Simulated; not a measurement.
A plane-wave DFT run (scalar-relativistic PAW potentials unless the input names others): input and command.

```yaml
crystal:
  lattice:
    - [3.8795681877, 0.0, 0.0]
    - [-1.9397840938, 3.3598046063, 0.0]
    - [0.0, 0.0, 6.0390146983]
  atoms:
    - { symbol: Cu, position: [0.6666666629, 0.3333333371, 0.8817831692] }
    - { symbol: Cu, position: [0.3333333371, 0.6666666629, 0.3817831692] }
    - { symbol: Cl, position: [0.6666666689, 0.3333333311, 0.4932168308] }
    - { symbol: Cl, position: [0.3333333311, 0.6666666689, -0.0067831692] }
basis:
  ecutwfc: 420
kpoints:
  mp_grid: { grid: [12, 12, 6] }
hamiltonian:
  xc: PBE-sol
scf:
  occupations: { method: gaussian, width: 0.02 }
  max_iter: 60
output:
  forces: true
  eigenvalues: true
  stress: true
```

```bash
dft run input.yaml --threads 1 --pin off --max-ram 2560MiB --backend cpu --events-out ev --progress --plain --runs-dir out
```

Will this input run?

The program refuses it, because of an unknown functional (hamiltonian.xc: "pbe" → "PBE-sol"; the functional meant is spelt pbesol). With the sound run's settings it is accepted.

Abridged log:
```
Error: YAML parse error: error: line 16 column 7: hamiltonian.xc: unknown variant `PBE-sol`, expected one of `lda`, `lda-pw`, `pw92`, `pbe`, `pbesol`, `rpbe`, `revpbe`, `blyp`, `pbe0`, `revpbe0`, `b3lyp`, `b3lyp5`, `hse06`, `wpbeh`, `hiss`, `lc_wpbe`, `cam_b3lyp`, `hf`, `r2scan`, `r2scanh`, `r2scan0`, `r2scan50`
  --> <input>:16:7
   |
14 |   mp_grid: { grid: [12, 12, 6] }
15 | hamiltonian:
16 |   xc: PBE-sol
   |       ^ hamiltonian.xc: unknown variant `PBE-sol`, expected one of `lda`, `lda-pw`, `pw92`, `pbe`, `pbesol`, `rpbe`, `revpbe`, `blyp`, `pbe0`, `revpbe0`, `b3lyp`, `b3lyp5`, `hse06`, `wpbeh`, `hiss`, `lc_wpbe`, `cam_b3lyp`, `hf`, `r2scan`, `r2scanh`, `r2scan0`, `r2scan50`
17 | scf:
18 |   occupations: { method: gaussian, width: 0.02 }
   |
```